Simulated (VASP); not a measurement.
Write the native input for VASP 6.6.1 that does the following.

```yaml
Task: relaxation of cell and atoms
Functional: r2SCAN
Potentials_or_basis: VASP PAW PBE potentials, release 64 (Rh_pv, Pb_d)
Cutoff: 600 eV
k_mesh: 9 × 9 × 8
Occupations: methfessel-paxton, width 0.1 eV
Spin: no spin polarisation
Further_INCAR_settings: ALGO = Normal; EDIFF = 1e-06; IBRION = 2; EDIFFG = -0.01; NSW = 90; ISIF = 3
```

The structure of RhPb lies in POSCAR:

```
RhPb
1.0
    5.6780000000      0.0000000000      0.0000000000
   -2.8390000000      4.9172922427      0.0000000000
    0.0000000000      0.0000000000      4.4280000000
Rh Pb
3 3
Direct
    0.5000000000      0.0000000000      0.0000000000
    0.5000000000      0.5000000000      0.0000000000
    0.0000000000      0.5000000000      0.0000000000
    0.3333333333      0.6666666667      0.5000000000
    0.6666666667      0.3333333333      0.5000000000
    0.0000000000      0.0000000000      0.0000000000
```

The input as run:

INCAR

```
  ALGO = Normal
  EDIFF = 1E-6
  EDIFFG = -0.01
  ENCUT = 600
  IBRION = 2
  ISIF = 3
  ISMEAR = 1
  KPAR = 2
  LASPH = T
  LCHARG = F
  LMIXTAU = T
  LREAL = F
  LWAVE = F
  METAGGA = R2SCAN
  NELM = 80
  NSW = 90
  PREC = Accurate
  SIGMA = 0.1
```

KPOINTS

```
k-points
0
Gamma
  9 9 8
```

Potentials or basis: VASP PAW PBE potentials, release 64 (Rh_pv, Pb_d).

Command:

```bash
$ cat potpaw_PBE.64/Rh_pv/POTCAR potpaw_PBE.64/Pb_d/POTCAR > POTCAR
$ mpirun -np 2 vasp_std > vasp.out
```

Results of the run:

| Property | Result |
| --- | --- |
| Relaxed volume | 21.02 Å³/atom |
| Relaxed cell | a = 5.711 Å, b = 5.711 Å, c = 4.465 Å, α = 90.00°, β = 90.00°, γ = 120.00° |
| Space group after relaxing (to 0.05 Å) | P6/mmm (No. 191) |
| Energy gained by relaxing | 3.5 meV/atom |
| Ionic steps | 5 |
| Pressure after relaxing | 0.0 GPa |
| Band gap on the k mesh | none (metal or under the smearing width) |

Caveat: the PAW data sets were made with another functional, which shifts forces and pressure a little.

Wall time 40 min on 2 MPI ranks on Intel(R) Xeon(R) Platinum 8488C (Sapphire Rapids), with other jobs on the host, peak memory 0.55 GiB a rank.
